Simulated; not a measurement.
What does this script print? It uses the Python package of the program (0.2.0).

Contents of `tb2co3ni.xyz`:
```text
6
Lattice="2.45922992 1.41983705 4.42221832 -2.45922992 1.41983705 4.42221832 0.0 -2.83967411 4.42221832" Properties=species:S:1:pos:R:3:initial_magmoms:R:1 pbc="T T T"
Tb    0.00000000   -0.00000000    1.58101779  6.00
Tb   -0.00000000   -0.00000000   11.68563719  6.00
Co   -1.22961496   -0.70991853    4.42221832  2.50
Co    1.22961496   -0.70991853    4.42221832  2.50
Co    0.00000000    1.41983705    4.42221832  2.50
Ni    0.00000000    0.00000000    6.63332749  1.50
```

`convert_tb2co3ni.py`
```python
from pathlib import Path

import dft as az


def main() -> None:
    structure = az.Crystal.from_extxyz("tb2co3ni.xyz")

    calc = structure.calculation()
    calc = calc.functional(az.Functional.R2SCAN)
    calc = calc.accuracy("low")
    calc = calc.kpoints(3, center="gamma")
    calc = calc.occupations("methfessel_paxton", width=0.2)
    calc = calc.spin(az.SpinTreatment.COLLINEAR)
    calc = calc.scf(tolerance=1e-06)
    calc = calc.relax(force_tolerance=0.005)
    Path("written.yaml").write_text(calc.to_yaml())
    back = az.Calculation.from_yaml("written.yaml")
    print(back.to_python())
    print("same input:", back.to_yaml() == calc.to_yaml())


if __name__ == "__main__":
    main()
```

```console
$ python convert_tb2co3ni.py
(
    az.Lattice.of(((2.45922992, 1.41983705, 4.42221832), (-2.45922992, 1.41983705, 4.42221832), (0.0, -2.83967411, 4.42221832)))
    .atom("Tb", (0.11917230052509542, 0.11917230052509542, 0.11917230010542648), moment=6.0)
    .atom("Tb", (0.8808277021562873, 0.8808277021562873, 0.8808276990544253), moment=6.0)
    .atom("Co", (-1.3032282143676279e-17, 0.5, 0.5), moment=2.5)
    .atom("Co", (0.5, -1.3032282143676279e-17, 0.5), moment=2.5)
    .atom("Co", (0.5, 0.5, 0.0), moment=2.5)
    .atom("Ni", (0.5000000013406913, 0.5000000013406913, 0.4999999995799259), moment=1.5)
    .calculation()
    .accuracy("low")
    .kpoints(3, 3, 3, shift=(0.0, 0.0, 0.0))
    .functional("r2scan")
    .spin("collinear")
    .scf(tolerance=1e-06)
    .occupations(method="methfessel_paxton", width=0.2)
    .relax(force_tolerance=0.005)
)

same input: True
```

It writes `written.yaml`:
```yaml
crystal:
  lattice:
    - [2.45922992, 1.41983705, 4.42221832]
    - [-2.45922992, 1.41983705, 4.42221832]
    - [0.0, -2.83967411, 4.42221832]
  atoms:
    - { symbol: Tb, position: [0.11917230052509542, 0.11917230052509542, 0.11917230010542648], spin: 6.0 }
    - { symbol: Tb, position: [0.8808277021562873, 0.8808277021562873, 0.8808276990544253], spin: 6.0 }
    - { symbol: Co, position: [-1.3032282143676279e-17, 0.5, 0.5], spin: 2.5 }
    - { symbol: Co, position: [0.5, -1.3032282143676279e-17, 0.5], spin: 2.5 }
    - { symbol: Co, position: [0.5, 0.5, 0.0], spin: 2.5 }
    - { symbol: Ni, position: [0.5000000013406913, 0.5000000013406913, 0.4999999995799259], spin: 1.5 }
accuracy: low
kpoints:
  mp_grid:
    grid: [3, 3, 3]
    shift: [0.0, 0.0, 0.0]
hamiltonian:
  xc: r2scan
magnetization:
  spin_polarized: true
scf:
  convergence:
    dr2_threshold: 1.0e-06
  occupations:
    method: methfessel_paxton
    width: 0.2
relax:
  f_tol: 0.005
```

The input is only written out: it wasn't run, and its settings aren't tested. The structure comes from a database and needn't be a stable phase.

The run behind this (6 atoms in its input) took 0.4 s on one thread of Arm Neoverse V2. The host was shared, so the time is rough. The program was a development build.
